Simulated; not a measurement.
**Calculated gradients around a point defect for MoS2 with phosphorus replacing S**

Defect: phosphorus replacing S, cell charge -1, 36 atoms; a supercell of MoS2 (space group P6_3/mmc) built from an entry of the Crystallography Open Database (COD), with all atoms left at the host's positions.

```cif
data_structure
_symmetry_space_group_name_H-M 'P 1'
_symmetry_Int_Tables_number 1
_cell_length_a 9.5070
_cell_length_b 6.3380
_cell_length_c 12.3240
_cell_angle_alpha 90.000
_cell_angle_beta 90.000
_cell_angle_gamma 120.000
_cell_volume 643.10
loop_
_atom_site_label
_atom_site_type_symbol
_atom_site_fract_x
_atom_site_fract_y
_atom_site_fract_z
_atom_site_occupancy
Mo1 Mo 0.11111 0.33333 0.25000 1
Mo2 Mo 0.11111 0.83333 0.25000 1
Mo3 Mo 0.44444 0.33333 0.25000 1
Mo4 Mo 0.44444 0.83333 0.25000 1
Mo5 Mo 0.77778 0.33333 0.25000 1
Mo6 Mo 0.77778 0.83333 0.25000 1
Mo7 Mo 0.22222 0.16667 0.75000 1
Mo8 Mo 0.22222 0.66667 0.75000 1
Mo9 Mo 0.55556 0.16667 0.75000 1
Mo10 Mo 0.55556 0.66667 0.75000 1
Mo11 Mo 0.88889 0.16667 0.75000 1
Mo12 Mo 0.88889 0.66667 0.75000 1
P13 P 0.11111 0.33333 0.62300 1
S14 S 0.11111 0.83333 0.62300 1
S15 S 0.44444 0.33333 0.62300 1
S16 S 0.44444 0.83333 0.62300 1
S17 S 0.77778 0.33333 0.62300 1
S18 S 0.77778 0.83333 0.62300 1
S19 S 0.22222 0.16667 0.12300 1
S20 S 0.22222 0.66667 0.12300 1
S21 S 0.55556 0.16667 0.12300 1
S22 S 0.55556 0.66667 0.12300 1
S23 S 0.88889 0.16667 0.12300 1
S24 S 0.88889 0.66667 0.12300 1
S25 S 0.11111 0.33333 0.87700 1
S26 S 0.11111 0.83333 0.87700 1
S27 S 0.44444 0.33333 0.87700 1
S28 S 0.44444 0.83333 0.87700 1
S29 S 0.77778 0.33333 0.87700 1
S30 S 0.77778 0.83333 0.87700 1
S31 S 0.22222 0.16667 0.37700 1
S32 S 0.22222 0.66667 0.37700 1
S33 S 0.55556 0.16667 0.37700 1
S34 S 0.55556 0.66667 0.37700 1
S35 S 0.88889 0.16667 0.37700 1
S36 S 0.88889 0.66667 0.37700 1
```

Atom numbers follow the list; atoms alike are taken as one site, whose name carries the number of the first.

The defect sits at fractional position (0.1111, 0.3333, 0.6230).

Level of theory: DFT, PBE, plane waves and PAW, scalar-relativistic, 420 eV cutoff, Γ-centred 3×4×2 k-points, Fermi–Dirac smearing 0.01 eV, cell charge -1.

C_Q = eQV_zz/h, which is 24.18 MHz for Q = 1 b and V_zz = 10²¹ V/m²; η = (V_xx − V_yy)/V_zz.

Moments used: Q(95Mo) = -22.00 mb; Q(33S) = -69.40 mb. A dash for C_Q marks nuclei without such a moment.

The last gradient column comes from a run on the pure host: its own cell of 6 atoms at the same lattice, PBE, 12×12×3 k-points, atoms as given. Small differences can come from the two k-meshes.

Question: What gradients do the nuclei at and around the defect feel?

Answer: The run is not spin-polarised.

```tsv
site	atoms alike	distance (Å)	V_zz (10²¹ V/m²)	η	C_Q (MHz)	V_zz (η) in the pure host
P	1	0.00	-6.21	0.01	–	S -5.24 (0.00)
Mo11	1	2.41	-8.91	0.11	4.74	-7.53 (0.00)
Mo7	2	2.41	-9.07	0.06	4.83	-7.53 (0.00)
S25	1	3.13	-4.97	0.01	8.34	-5.24 (0.00)
S15	1	3.17	-5.13	0.12	8.61	-5.24 (0.00)
S17	1	3.17	-5.19	0.11	8.71	-5.24 (0.00)
S16	1	3.17	-5.08	0.14	8.52	-5.24 (0.00)
S18	1	3.17	-5.18	0.13	8.69	-5.24 (0.00)
S14	1	3.17	-5.23	0.07	8.77	-5.24 (0.00)
S35	1	3.54	-5.16	0.01	8.67	-5.24 (0.00)
S31	2	3.54	-5.15	0.02	8.65	-5.24 (0.00)
Mo12	1	3.98	-6.82	0.11	3.63	-7.53 (0.00)
Mo4	1	5.58	-7.64	0.01	4.06	-7.53 (0.00)
S21	1	7.84	-5.29	0.00	8.87	-5.24 (0.00)
```

The nearest sites are listed, then the nearest (where missing) and the farthest of each element: 14 of 30 sites, with |V_zz| up to 7.86 on the others.

Against the pure host, among the host's own atoms, the gradient tensor moves most on Mo7 at 2.41 Å, by 4.32 along its most changed direction (V_zz from -7.53 to -9.07); on S21, the farthest listed (7.84 Å), it moves by 0.05.

The impurity has 3 Mo at 2.41 Å.

The defect repeats with the cell of 36 atoms, so it feels its images. S14, Mo12 and S21 lie about as near to a second image as to the first, so V_zz and η there (zeros too) aren't those beside a lone defect. The shape of the repeated cell lowers the symmetry of the defect's site from 3m to 1, so η and the spread among like neighbours partly reflect the cell. A uniform background compensates the cell's charge. Without spin–orbit coupling (the program notes it for Mo) the gradients can shift by some per cent, and by up to a factor of two as the program warns. The neighbours have not yet relaxed around the defect (largest force 0.88 eV/Å), and relaxing can change the values around it severalfold.

Time and hardware: of two timed runs behind this (inputs of 6 to 36 atoms), the shorter took 55 s of wall time and the longer 99 s, on 1 to 4 threads of Arm Neoverse N1 or Arm Neoverse V1. Launch command of the longer: `dft run input.yaml --threads 4 --pin off --max-ram 8192MiB --backend cpu --events-out ev --progress --plain --runs-dir out`. The machines were shared with other jobs. The program was a development build.
